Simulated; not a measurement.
# LaMg: LDA, GGA and meta-GGA on one cell

How much do pressure and electronic structure of LaMg hang on the functional? The cell is held and solved under LDA, r²SCAN, PBE. Some runs scale the volume too.

Computed with an electronic-structure code (DFT, scalar-relativistic, functionals as named in each step, unless a step's input says otherwise).

**1. The structure to begin with**

Symmetry: Pm-3m, No. 221, cubic system. Conventional cell: a = 3.978 Å, b = 3.978 Å, c = 3.978 Å, α = 90.00°, β = 90.00°, γ = 90.00°. Around La (site symmetry m-3m) lie 8 Mg at 3.44 Å. Around Mg (site symmetry m-3m) lie 8 La at 3.44 Å.

Coordinates:

```
CELL_PARAMETERS angstrom
3.97752 0.00000 0.00000
0.00000 3.97752 0.00000
0.00000 0.00000 3.97752
ATOMIC_POSITIONS crystal
La 0.50000 0.50000 0.50000
Mg 0.00000 0.00000 0.00000
```

Atoms are numbered in the order of the input: La1, Mg2.

**2. LDA, LAPW**

File input.yaml:

```yaml
crystal:
  lattice:
    - [3.97751685, 0.0, 0.0]
    - [0.0, 3.97751685, 0.0]
    - [0.0, 0.0, 3.97751685]
  atoms:
    - { symbol: La, position: [0.5, 0.5, 0.5] }
    - { symbol: Mg, position: [0.0, 0.0, 0.0] }
kpoints:
  mp_grid: { grid: [8, 8, 8] }
  band_path:
    path:
      - [0.0, 0.0, 0.0]
      - [0.0, 0.5, 0.0]
      - [0.5, 0.5, 0.0]
      - [0.0, 0.0, 0.0]
      - [0.5, 0.5, 0.5]
      - [0.0, 0.5, 0.0]
      - [0.5, 0.5, 0.5]
      - [0.5, 0.5, 0.0]
    npoints: 5
scf:
  occupations: { method: fermi_dirac, width: 0.08 }
hamiltonian:
  xc: lda
  pseudopotentials: { kind: all_electron, lapw: { basis_error: 0.00025 } }
output:
  forces: true
  stress: true
  eigenvalues: true
```

The program printed (excerpt; [...] marks lines left out):

```text
LAPW: plane waves up to 6.025 Å⁻¹, error target 2.5e-4 eV per atom; small_component_spin mean_spin; Mg in spheres of 1.563 Å, 10 of its electrons in bands, Dirac shells []; La in spheres of 1.881 Å, 27 of its electrons in bands, Dirac shells []
[...]
Pseudopotentials: kind: all_electron
Pseudopotential: La, LAPW, valence charge 27, Koelling and Harmon's equation, gaussian nucleus
Pseudopotential: Mg, LAPW, valence charge 10, Koelling and Harmon's equation, gaussian nucleus
Functional definition: SPW92
[...]
Crystal: 2 atoms, lattice volume = 62.927 Å³
Basis set: ecut = 138.3132311900489 eV, 251 PW (Γ), exchange–correlation at level 2
Bands: 23, of which v1, the nominal top of the filled ones, is band 19 counted from 1 (18 counted from 0)
Symmetry: 48 space group operations
Space group: Pm-3m (ITA 221), of the structure as read, at distance tolerance 4.0e-5 Å
k-points: 35 of 512
[...]
SCF iter   1: F=—  HF=-236363.865843 eV  |F-HF|=—  |Δ(HF+E_count)|=         —  Δρ=8.42e-3  dr2=9.60e-2  ethr=2.59e-4  ⟨swp⟩=2.8  Hψ=5297  notcnv=0
[...]
SCF iter   9: F=-236363.800347 eV  HF=-236363.800347 eV  |F-HF|=2.34e-8  |Δ(HF+E_count)|=   7.06e-8  Δρ=6.57e-6  dr2=6.07e-8  ethr=4.66e-10  ⟨swp⟩=2.9  Hψ=2706  notcnv=0
[...]
NSCF: frozen V_eff on 36 k-points
SCF converged after 9 iterations
Free energy (F): -236363.800347 eV
[...]
E sigma→0 (E₀):  -236363.773463 eV
Entropy (-TS):   -0.053770 eV (-26.885 meV/atom)
Fermi energy:    9.827418 eV
[...]
--- Forces (eV/Å), atoms counted from 1 ---
  atom   1  La     0.00000000     0.00000000    -0.00000000
  atom   2  Mg     0.00000000    -0.00000000     0.00000000
[...]
--- Stress (GPa, compression-positive) ---
       -2.886820       0.000000       0.000000
        0.000000      -2.886820       0.000000
        0.000000       0.000000      -2.886820
  P = ⅓ Tr σ = -2.8868 GPa (-28.868 kbar)
--- Band table (eV; the first three rows and the last of 35) ---
  k-point 0: bands = ["-183.0952", "-183.0952", "-183.0952", "-87.4489", "-87.4489", "-87.4489", "-87.4480", "-87.4480", "-65.0367", "-32.4577", "-32.4577", "-32.4577", "-23.1386", "-6.5561", "-6.5561", "-6.5561", "5.0389", "9.2769", "9.2769", "11.3106", "11.3106", "11.3106", "11.3762"]
[...]
```

Wall time 7.7 s (1 thread, shared host).

Read from it: pressure -2.89 GPa; no gap.

**3. LDA, PAW**

input.yaml: that of step 2 with these lines changed.

```diff
@@ -25,3 +25,3 @@
   xc: lda
-  pseudopotentials: { kind: all_electron, lapw: { basis_error: 0.00025 } }
+  pseudopotentials: { kind: paw }
 output:
@@ -30 +30,2 @@
   eigenvalues: true
+  efg: { contact_densities: true }
```

The program printed (excerpt; [...] marks lines left out):

```text
La: output.efg is read without spin–orbit coupling, which moves field gradients at and beside such atoms by some per cent and up to a factor of two; PAW files take it under magnetization.noncollinear and magnetization.spin_orbit
[...]
Pseudopotentials: kind: paw
Pseudopotential: La, paw, valence charge 11, recommended cutoff 420 eV (normal)
Pseudopotential: Mg, paw, valence charge 10, recommended cutoff 420 eV (normal)
[... 1 set-up line as earlier in the session ...]
[...]
Crystal: 2 atoms, lattice volume = 62.927 Å³
Basis set: ecut = 420 eV, 1237 PW (Γ)
Bands: 15, of which v1, the nominal top of the filled ones, is band 11 counted from 1 (10 counted from 0)
[... 2 set-up lines as earlier in the session ...]
k-points: 35 of 512
[...]
--- Forces (eV/Å), atoms counted from 1 ---
  atom   1  La     0.00000000     0.00000000     0.00000000
  atom   2  Mg     0.00000000    -0.00000000    -0.00000000
[...]
--- Stress (GPa, compression-positive) ---
       -2.906885      -0.000000       0.000000
        0.000000      -2.906885       0.000000
        0.000000       0.000000      -2.906885
  P = ⅓ Tr σ = -2.9069 GPa (-29.069 kbar)
--- PAW observables at the nuclei: V_zz in 10²¹ V/m², potentials from the cell's mean, atoms counted from 1 ---
  atom   1  La V_zz =    +0.000000   η = 0.0000   by run symmetry: forbidden
            electrostatic potential = -9872.128164 V   contact ρ = 2238466.568197 e/Å³
  atom   2  Mg V_zz =    +0.000000   η = 0.0000   by run symmetry: forbidden
            electrostatic potential = -1103.002164 V   contact ρ = 7720.134071 e/Å³
--- Band table (eV; the first three rows and the last of 35) ---
  k-point 0: bands = ["-66.7325", "-34.1611", "-34.1611", "-34.1611", "-24.8337", "-8.2471", "-8.2471", "-8.2471", "3.3502", "7.5890", "7.5890", "9.5935", "9.5935", "9.5935", "9.6566"]
[...]
```

Run time: 4.1 s. Hardware: 1 thread, shared host.

In short: pressure -2.91 GPa; no gap.

**4. LDA, LAPW, volume × 0.96**

File input.yaml:

```yaml
crystal:
  lattice:
    - [3.9237600325, 0.0, 0.0]
    - [0.0, 3.9237600325, 0.0]
    - [0.0, 0.0, 3.9237600325]
  atoms:
    - { symbol: La, position: [0.5, 0.5, 0.5] }
    - { symbol: Mg, position: [0.0, 0.0, 0.0] }
kpoints:
  mp_grid: { grid: [8, 8, 8] }
scf:
  occupations: { method: fermi_dirac, width: 0.08 }
hamiltonian:
  xc: lda
  pseudopotentials: { kind: all_electron, lapw: { basis_error: 0.00025 } }
output:
  forces: true
  stress: true
  eigenvalues: true
```

The program printed (excerpt; [...] marks lines left out):

```text
LAPW: plane waves up to 6.118 Å⁻¹, error target 2.5e-4 eV per atom; small_component_spin mean_spin; Mg in spheres of 1.547 Å, 10 of its electrons in bands, Dirac shells []; La in spheres of 1.851 Å, 27 of its electrons in bands, Dirac shells []
[...]
[... 4 set-up lines as earlier in the session ...]
[...]
Crystal: 2 atoms, lattice volume = 60.410 Å³
Basis set: ecut = 142.60319669841272 eV, 251 PW (Γ), exchange–correlation at level 2
Bands: 23, of which v1, the nominal top of the filled ones, is band 19 counted from 1 (18 counted from 0)
[... 1 set-up line as earlier in the session ...]
Space group: Pm-3m (ITA 221), of the structure as read, at distance tolerance 3.9e-5 Å
k-points: 35 of 512
[...]
SCF iter   1: F=—  HF=-236363.903890 eV  |F-HF|=—  |Δ(HF+E_count)|=         —  Δρ=8.76e-3  dr2=9.84e-2  ethr=2.65e-4  ⟨swp⟩=2.8  Hψ=5316  notcnv=0
[...]
SCF iter   9: F=-236363.836244 eV  HF=-236363.836244 eV  |F-HF|=2.69e-8  |Δ(HF+E_count)|=   6.82e-8  Δρ=6.92e-6  dr2=6.26e-8  ethr=4.81e-10  ⟨swp⟩=3.0  Hψ=2708  notcnv=0
[...]
SCF converged after 9 iterations
Free energy (F): -236363.836244 eV
[...]
E sigma→0 (E₀):  -236363.810538 eV
Entropy (-TS):   -0.051411 eV (-25.705 meV/atom)
Fermi energy:    10.322329 eV
[...]
--- Forces (eV/Å), atoms counted from 1 ---
  atom   1  La    -0.00000000     0.00000000    -0.00000000
  atom   2  Mg    -0.00000000    -0.00000000     0.00000000
[...]
--- Stress (GPa, compression-positive) ---
       -1.643319      -0.000000       0.000000
       -0.000000      -1.643319      -0.000000
        0.000000      -0.000000      -1.643319
  P = ⅓ Tr σ = -1.6433 GPa (-16.433 kbar)
--- Band table (eV; the first three rows and the last of 35) ---
[... band rows left out ...]
[...]
```

Wall time 5.8 s (1 thread, shared host).

Result: pressure -1.64 GPa; no gap.

**5. LDA, PAW, volume × 0.96**

input.yaml: that of step 4 with these lines changed.

```diff
@@ -14,3 +14,3 @@
   xc: lda
-  pseudopotentials: { kind: all_electron, lapw: { basis_error: 0.00025 } }
+  pseudopotentials: { kind: paw }
 output:
@@ -19 +19,2 @@
   eigenvalues: true
+  efg: { contact_densities: true }
```

The program printed (excerpt; [...] marks lines left out):

```text
La: output.efg is read without spin–orbit coupling, which moves field gradients at and beside such atoms by some per cent and up to a factor of two; PAW files take it under magnetization.noncollinear and magnetization.spin_orbit
[...]
[... 4 set-up lines as earlier in the session ...]
[...]
Crystal: 2 atoms, lattice volume = 60.410 Å³
Basis set: ecut = 420 eV, 1189 PW (Γ)
Bands: 15, of which v1, the nominal top of the filled ones, is band 11 counted from 1 (10 counted from 0)
[... 2 set-up lines as earlier in the session ...]
k-points: 35 of 512
[...]
--- Forces (eV/Å), atoms counted from 1 ---
  atom   1  La     0.00000000     0.00000000     0.00000000
  atom   2  Mg     0.00000000     0.00000000    -0.00000000
[...]
--- Stress (GPa, compression-positive) ---
       -1.667120      -0.000000       0.000000
        0.000000      -1.667120       0.000000
        0.000000       0.000000      -1.667120
  P = ⅓ Tr σ = -1.6671 GPa (-16.671 kbar)
--- PAW observables at the nuclei: V_zz in 10²¹ V/m², potentials from the cell's mean, atoms counted from 1 ---
  atom   1  La V_zz =    +0.000000   η = 0.0000   by run symmetry: forbidden
            electrostatic potential = -9872.756481 V   contact ρ = 2238468.248529 e/Å³
  atom   2  Mg V_zz =    -0.000000   η = 0.0000   by run symmetry: forbidden
            electrostatic potential = -1103.581054 V   contact ρ = 7720.307121 e/Å³
--- Band table (eV; the first three rows and the last of 35) ---
  k-point 0: bands = ["-66.2489", "-33.6780", "-33.6780", "-33.6780", "-24.3160", "-7.7163", "-7.7163", "-7.7163", "3.7101", "7.9574", "7.9574", "10.1167", "10.1167", "10.1167", "10.1822"]
[...]
```

Wall time 3.1 s (1 thread, shared host).

In short: pressure -1.67 GPa; no gap.

**6. r²SCAN, LAPW**

File input.yaml:

```yaml
crystal:
  lattice:
    - [3.97751685, 0.0, 0.0]
    - [0.0, 3.97751685, 0.0]
    - [0.0, 0.0, 3.97751685]
  atoms:
    - { symbol: La, position: [0.5, 0.5, 0.5] }
    - { symbol: Mg, position: [0.0, 0.0, 0.0] }
kpoints:
  mp_grid: { grid: [8, 8, 8] }
  band_path:
    path:
      - [0.0, 0.0, 0.0]
      - [0.0, 0.5, 0.0]
      - [0.5, 0.5, 0.0]
      - [0.0, 0.0, 0.0]
      - [0.5, 0.5, 0.5]
      - [0.0, 0.5, 0.0]
      - [0.5, 0.5, 0.5]
      - [0.5, 0.5, 0.0]
    npoints: 5
scf:
  occupations: { method: fermi_dirac, width: 0.08 }
hamiltonian:
  xc: r2scan
  pseudopotentials: { kind: all_electron, lapw: { basis_error: 0.00025 } }
output:
  forces: true
  stress: true
  eigenvalues: true
```

The program printed (excerpt; [...] marks lines left out):

```text
LAPW: plane waves up to 6.034 Å⁻¹, error target 2.5e-4 eV per atom; small_component_spin mean_spin; Mg in spheres of 1.559 Å, 10 of its electrons in bands, Dirac shells []; La in spheres of 1.886 Å, 27 of its electrons in bands, Dirac shells []
[...]
[... 3 set-up lines as earlier in the session ...]
Functional definition: r2SCAN
[...]
Crystal: 2 atoms, lattice volume = 62.927 Å³
Basis set: ecut = 138.71459705898744 eV, 251 PW (Γ), exchange–correlation at level 3
Bands: 23, of which v1, the nominal top of the filled ones, is band 19 counted from 1 (18 counted from 0)
[... 2 set-up lines as earlier in the session ...]
k-points: 35 of 512
[...]
the basis was enlarged: its passes take 7.2 MiB over the memory plan, 1 of 1 planned eigensolver slots
[...]
SCF iter   9: F=-236591.339864 eV  HF=-236591.339864 eV  |F-HF|=3.67e-9  |Δ(HF+E_count)|=   1.58e-8  Δρ=4.49e-6  dr2=2.51e-8  dr2_τ=7.81e-8  ethr=5.12e-10  ⟨swp⟩=2.7  Hψ=2677  notcnv=0
[...]
NSCF: frozen V_eff on 36 k-points
SCF converged after 9 iterations
Free energy (F): -236591.339864 eV
[...]
E sigma→0 (E₀):  -236591.313715 eV
Entropy (-TS):   -0.052299 eV (-26.149 meV/atom)
Fermi energy:    10.085779 eV
[...]
--- Forces (eV/Å), atoms counted from 1 ---
  atom   1  La    -0.00000000     0.00000000    -0.00000000
  atom   2  Mg     0.00000000    -0.00000000    -0.00000000
[...]
--- Stress (GPa, compression-positive) ---
        0.207895       0.000000       0.000000
        0.000000       0.207895       0.000000
        0.000000       0.000000       0.207895
  P = ⅓ Tr σ = 0.2079 GPa (2.079 kbar)
--- Band table (eV; the first three rows and the last of 35) ---
[... band rows left out ...]
[...]
```

Wall time 11 s (1 thread, shared host).

This run gives: pressure 0.21 GPa; no gap.

[end of part 1 of 2]
